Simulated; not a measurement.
A sound run on TaRu (Pm-3m), total moment held at 1.5 μB (DFT, PBE, all-electron LAPW, scalar-relativistic):

```yaml
crystal:
  lattice:
    - [3.187, 0.0, 0.0]
    - [0.0, 3.187, 0.0]
    - [0.0, 0.0, 3.187]
  atoms:
    - { symbol: Ta, position: [0.5, 0.5, 0.5], spin: 0.75 }
    - { symbol: Ru, position: [0.0, 0.0, 0.0], spin: 0.75 }
magnetization:
  spin_polarized: true
  initial_magnetization: 1.5
  spin_locking: { lock_magnetization: hard }
kpoints:
  mp_grid: { grid: [12, 12, 12] }
scf:
  occupations: { method: fermi_dirac, width: 0.1 }
  lower_state_search: "off"
hamiltonian:
  xc: pbe
  pseudopotentials: { kind: all_electron, lapw: { basis_error: 0.001 } }
output:
  forces: true
  stress: true
  eigenvalues: false
```

It converged in 12 iterations. Site moments (μB): Ta1 0.48, Ru2 0.85. Cell moment 1.50 μB. Pressure 1.10 GPa.

The input is then changed, output keys apart:

```diff
-  mp_grid: { grid: [12, 12, 12] }
+  mp_grid: { grid: [12, 12, 12], shift: [0.5, 0.5, 0.5] }
-  occupations: { method: fermi_dirac, width: 0.1 }
+  occupations: { method: tetrahedron_uncorrected }
+  mixing: { algorithm: broyden, beta: 0.05, ndim: 8 }
```

Task: What happens?

Result: Self-consistency was reached. Free energy -547864.3652 eV against -547864.4506 eV (not comparable, since the functional, the files or the filling changed), cell moment 1.50 μB, pressure 1.18 GPa.
```
Warning: This run holds its total moment fixed (magnetization.spin_locking.lock_magnetization: hard) and mixes its density by anderson or broyden (scf.mixing.algorithm, typed or taken by auto). Slabs with a fixed moment have converged under broyden above another state at the same moment, at the default mixing steps and at smaller ones, and under scf.lower_state_search: standard, light or off a sta …
settings of this run that can trade accuracy for cost: output.eigenvalues: false. Do not mix this run's numbers with those of runs without the same settings; the input reference describes each key
LAPW: plane waves up to 8.431 Å⁻¹, error target 1.0e-3 eV per atom; small_component_spin mean_spin; Ru in spheres of 1.348 Å, 26 of its electrons in bands, Dirac shells []; Ta in spheres of 1.412 Å, 43 of its electrons in bands, Dirac shells [] (how accurate: hamiltonian.pseudopotentials.lapw.basis_error, Limitations)
Engine: dft
Pseudopotentials: kind: all_electron
Pseudopotential: Ta, LAPW, valence charge 43, lapw/all_electron/scalar/gaussian/Ta, Koelling and Harmon's equation, gaussian nucleus
Pseudopotential: Ru, LAPW, valence charge 26, lapw/all_electron/scalar/gaussian/Ru, Koelling and Harmon's equation, gaussian nucleus
Functional definition: PBE
  parameter kappa = 0.804
  parameter beta = 0.06672455060314922
  exchange = pbe_x(kappa = kappa, mu = beta*pi^2/3)
  correlation = pbe_c(beta = beta)
davidson cushion auto → on  (no smearing: the cushion is to keep the highest requested band from converging to the state above it; pin scf.eigensolver.cushion to override)
Crystal: 2 atoms, lattice volume = 32.370 Å³
Basis set: ecut = 270.80797246003874 eV, 341 PW (Γ), exchange–correlation at level 2
Bands: 43, of which v1, the nominal top of the filled ones, is band 35 counted from 1 (34 counted from 0)
Symmetry: 48 space group operations
Space group: Pm-3m (ITA 221), of the structure as read, at distance tolerance 3.2e-5 Å
Magnetic group: BNS 221.92 (UNI 1594), of the structure as read, at distance tolerance 3.2e-5 Å
[...]
  E_kinetic    = 602147.617991
  E_xc         = -12265.178252
  E_electrostatic = -1137746.804642  (all electrons and nuclei)
  E_smearing   = -0.000265  (= −TS)
  E_closure    = 0.000000  (closes the sum)
  E_atoms      = -547845.313447  (free atoms, spherical and without spin; not in F)
  Σ components = -547864.365168   (vs F -547864.365168, Δ=0.00e0)
  Basis errors (estimates in eV, not in F): energy 2.7e-4 per atom: plane waves 2.2e-4 (1.1e-4 summed), levels above the bands 0.0e0, relativity 6.3e-8, radial functions 5.1e-5, core shells 8.1e-7; eigenvalues (radial functions only) 3.2e-6; not estimated: angular momenta, meshes, grids; target (lapw.basis_error) 1.0e-3; muffin-tin radii Ru 1.348 Å, Ta 1.412 Å
--- Forces (eV/Å), atoms counted from 1 ---
  atom   1  Ta    -0.00000000    -0.00000000    -0.00000000
  atom   2  Ru    -0.00000000     0.00000000     0.00000000
  max |Σ_I F_I| component: 7.23e-30 eV/Å
--- Stress (GPa, compression-positive) ---
        1.182845      -0.000000       0.000000
       -0.000000       1.182845       0.000000
        0.000000       0.000000       1.182845
  P = ⅓ Tr σ = 1.1828 GPa (11.828 kbar)
settings of this run that can trade accuracy for cost: output.eigenvalues: false. Do not mix this run's numbers with those of runs without the same settings; the input reference describes each key
```

Of two timed runs behind this (inputs of 2 atoms), the shorter needed 86 s of wall time and the longer 98 s, on one thread of Arm Neoverse V1. Launch command: `dft run input.yaml --threads 1 --pin off --max-ram 3072MiB --backend cpu --events-out ev --progress --plain --runs-dir out`. The hosts were shared, and the program was a development build.
